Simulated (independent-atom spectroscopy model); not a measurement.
Calculated for a thin film: kinematic factor at the mean atomic weight, Rutherford cross section in the laboratory frame with L'Ecuyer screening, area = atoms × cross section. Energy loss, isotope splitting and nuclear resonances are left out, resolution is ideal, and atoms about as light as the ion give no peak. Conditions: 2 MeV ⁴He ions, scattering angle 150°.

Question: Which composition gives this spectrum?

```
energy (keV)  relative intensity
        1655                43.7
        1756                45.3
        1841               100.0
```

In this model the signal per atom, relative to the largest, is 0.218 for the peak at 1655, 0.453 for the peak at 1756, 1.00 for the peak at 1841.

A. TaInSe₂
B. Ta₂InSe
C. Ta₃In₂Se₆
D. Ta₂In₃Se₃

Answer: A. Assignments: 1655 Se, 1756 In, 1841 Ta. Intensity over signal per atom gives Se 43.7/0.218 ≈ 200, In 45.3/0.453 ≈ 100, Ta 100.0/1.00 ≈ 100, in the ratio 2 : 1 : 1.
